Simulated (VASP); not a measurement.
# Cs, relaxation of the atoms: which settings are enough?

Cs, slab, 4 atoms in the cell. PBE, relaxation of the atoms; PAW potentials Cs_sv (PBE set). VASP 6.6.1.

Wanted: energy within 1 meV/atom; two shortest distances of each atom within 0.01 Å.

POSCAR:
```
Cs
1.0
    6.0450000000      0.0000000000      0.0000000000
    0.0000000000      6.0450000000      0.0000000000
    0.0000000000      0.0000000000     24.0675000000
Cs
4
Selective dynamics
Direct
    0.5000000000      0.5000000000      0.3116240000  F F F
    0.0000000000      0.0000000000      0.4372080000  F F F
    0.4938460000      0.5066600000      0.5638420000  T T T
    0.0033710000      0.0003260000      0.6899500000  T T T
```

The series start from Force threshold EDIFFG (eV/Å): -0.02; Electronic threshold EDIFF (eV): 1e-6; Relaxation method: conjugate gradient, POTIM 0.5; Mixing and least electronic steps: default. Each series keeps the choices made before it, and each single choice may use up half of a tolerance.

## Force threshold EDIFFG (eV/Å)

| Force threshold EDIFFG (eV/Å) | Energy less reference (meV/atom) | Two shortest distances of each atom, largest deviation (Å) | SCF iterations | Time (s) |
|---|---|---|---|---|
| -0.1 | 0.6 | 0.081 | 21 | 16 |
| -0.05 | 0.6 | 0.081 | 21 | 16 |
| -0.03 | 0.2 | 0.069 | 41 | 35 |
| -0.02 | 0.0 | 0.008 | 50 | 42 |
| -0.01 | 0.0 | 0.008 | 50 | 42 |
| -0.005 | 0.0 | 0.008 | 50 | 43 |
| -0.002 (reference) | 0.0 | 0.000 | 54 | 44 |

## Electronic threshold EDIFF (eV)

| Electronic threshold EDIFF (eV) | Energy less reference (meV/atom) | Two shortest distances of each atom, largest deviation (Å) | SCF iterations | Time (s) |
|---|---|---|---|---|
| 0.001 | 0.0 | 0.022 | 72 | 92 |
| 0.0001 | 0.0 | 0.017 | 28 | 24 |
| 1e-5 | 0.0 | 0.010 | 53 | 50 |
| 1e-6 | 0.0 | 0.002 | 54 | 44 |
| 1e-7 (reference) | 0.0 | 0.000 | 71 | 58 |

## Relaxation method

| Relaxation method | Energy less reference (meV/atom) | Two shortest distances of each atom, largest deviation (Å) | Time (s) |
|---|---|---|---|
| conjugate gradient, POTIM 0.5 | 0.0 | 0.000 | 44 |
| conjugate gradient, POTIM 0.2 | 0.0 | 0.002 | 56 |
| conjugate gradient, POTIM 1.0 | 0.0 | 0.001 | 44 |
| quasi-Newton, POTIM 0.5 | 0.0 | 0.001 | 32 |
| quasi-Newton, POTIM 0.3, 10 steps kept | 0.0 | 0.000 | 34 |
| quasi-Newton, POTIM 0.5, at least 5 electronic steps | 0.0 | 0.000 | 25 |
| damped dynamics, POTIM 0.2, SMASS 0.4 | 0.0 | 0.007 | 225 |
| damped dynamics, POTIM 0.4, SMASS 0.8 | 0.0 | 0.008 | 268 |
| velocity quench, POTIM 0.1 | 0.0 | 0.007 | 96 |

## Mixing and least electronic steps

| Mixing and least electronic steps | Energy less reference (meV/atom) | Two shortest distances of each atom, largest deviation (Å) | Time (s) |
|---|---|---|---|
| default | 0.0 | 0.000 | 25 |
| MAXMIX 40 | 0.0 | 0.002 | 47 |
| NELMIN 4 | 0.0 | 0.003 | 53 |
| NELMIN 4, MAXMIX 40 | 0.0 | 0.001 | 55 |
| ALGO Fast | 0.0 | 0.000 | 113 |

## Question

The rows run from the loosest to the tightest (no order: relaxation method, mixing and least electronic steps). For each series: choose the loosest value from which every tighter one stays within half of the tolerance; where there is no order, keep the first row unless others stay within half of the tolerance and take at least 30 % less time, and then take the fastest.

## Answer

- Force threshold EDIFFG (eV/Å): -0.002, the tightest run, since the next looser one is off by more than half of the tolerance (convergence isn't shown beyond it)
- Electronic threshold EDIFF (eV): 1e-6
- Relaxation method: quasi-Newton, POTIM 0.5, at least 5 electronic steps
- Mixing and least electronic steps: default

## All choices together

| Input | Energy less reference (meV/atom) | Two shortest distances of each atom, largest deviation (Å) | Time (s) |
|---|---|---|---|
| program defaults (naive) | 0.7 | 0.083 | 10 |
| chosen settings | 0.0 | 0.002 | 25 |
| reference settings throughout | 0.0 | 0.000 | 58 |

The chosen settings stay within the tolerance of the reference run, but the reference itself isn't shown to be converged in: Force threshold EDIFFG (eV/Å).

The naive input against the chosen one: PREC left to the program instead of Normal; EDIFF left to the program instead of 1e-6; IBRION 2 instead of 1; NSW 50 instead of 150; EDIFFG left to the program instead of -0.002; NELMIN left to the program instead of 5.

Values of the reference run: Two shortest distances of each atom: 5.19, 5.19, 5.194, 5.194, 5.235, 5.235, 5.315, 5.318 A.

## The input

INCAR:
```
SYSTEM = Cs
PREC     = Normal         ! precision mode
ENCUT    = 250            ! plane-wave cutoff, eV
EDIFF    = 1E-6           ! SCF threshold, eV
ISMEAR   = 1              ! smearing method
SIGMA    = 0.1            ! smearing width, eV
LREAL    = .False.        ! projectors in reciprocal space
LASPH    = .True.         ! aspherical terms in the spheres
NELM     = 100            ! most SCF steps
ALGO     = Normal         ! electronic algorithm
LWAVE    = .False.        ! write WAVECAR
LCHARG   = .False.        ! write CHGCAR
IBRION   = 1              ! ionic algorithm
NSW      = 150            ! ionic steps
ISIF     = 2              ! what is computed and relaxed
EDIFFG   = -0.002         ! ionic threshold
POTIM    = 0.5            ! step
KPAR     = 4            
NELMIN   = 5             
```

KPOINTS:
```
k-points
0
Gamma
  4 4 1
```

Commands:
```
cat potpaw_PBE.64/Cs_sv/POTCAR > POTCAR
mpirun -np 4 vasp_std > vasp.out
```

The chosen input took VASP 6.6.1 25 s on 4 cores (Intel Xeon 6975P-C (Granite Rapids)), a shared host.

## An input that fails: no relaxation method typed, so the run becomes molecular dynamics without a time step

VASP's message: Fatal error! IBRION=0, but no entry for POTIM on file INCAR. MUST be specified!.

Changes against the starting input:
```
- IBRION = 2
- POTIM = 0.5
```
